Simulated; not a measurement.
SiO2:

```
Si O
1.0
     8.27706    0.00000    0.00000
     0.00000    4.40434    2.48102
     0.00000   -4.40434    2.48102
Si O
4 8
Direct
  0.06267 0.65976 0.33133
  0.56267 0.33133 0.65976
  0.43733 0.65976 0.33133
  0.93733 0.33133 0.65976
  0.95668 0.96807 0.53467
  0.50000 0.39658 0.39658
  0.04332 0.53467 0.96807
  0.75000 0.42639 0.73877
  0.45668 0.53467 0.96807
  0.25000 0.73877 0.42639
  0.54332 0.96807 0.53467
  0.00000 0.39658 0.39658
```

The cell comes from a database or a generator and needn't be the stable form of this composition.

Program: an electronic-structure code. Alike in all runs: potentials or basis built-in PAW; no spin polarisation; cell as given; smearing fermi-dirac 0.05 eV.

**Question.** Order these runs on this cell by their pressure, lowest first.
A. level PBEsol; k mesh 4 × 6 × 6; cutoff (eV) 420; points for each segment of the path 10; mesh quality not flagged
B. level r2SCAN; k mesh 4 × 6 × 6; cutoff (eV) 500; points for each segment of the path 10; mesh quality not flagged
C. level PBE; k mesh 4 × 6 × 6; cutoff (eV) 250; mesh quality not flagged
D. level LDA; k mesh 4 × 6 × 6; cutoff (eV) 420; points for each segment of the path 10; mesh quality not flagged
E. level PBE; k mesh 2 × 3 × 3; cutoff (eV) 420; mesh quality coarse

**Answer.** D (-1.5 GPa), B (0.1 GPa), A (2.2 GPa), E (4.5 GPa), C (6.7 GPa).

Caveats: some runs use coarse meshes; the PAW data sets come from PBE, with cores solved anew for the run's functional, which leaves a small shift of forces and pressure (some runs); the pressure holds a Pulay correction of +60.9 GPa for the finite cutoff (some runs); the cutoff lies under the one recommended for these potentials (some runs).

Wall-clock times with 12 atoms in the input: PBE single point (2 runs), 2 to 6.1 s each; PBEsol band structure, 38 s; r2SCAN band structure, 60 s; LDA band structure, 64 s. They ran on 4 threads of Arm Neoverse V1. Launch command: `dft run input.yaml --threads 4 --pin off --max-ram 11264MiB --backend cpu --events-out ev --progress --plain --runs-dir out`. Each time covers all that its run computed. The hosts were shared with other jobs. The program was a development build.
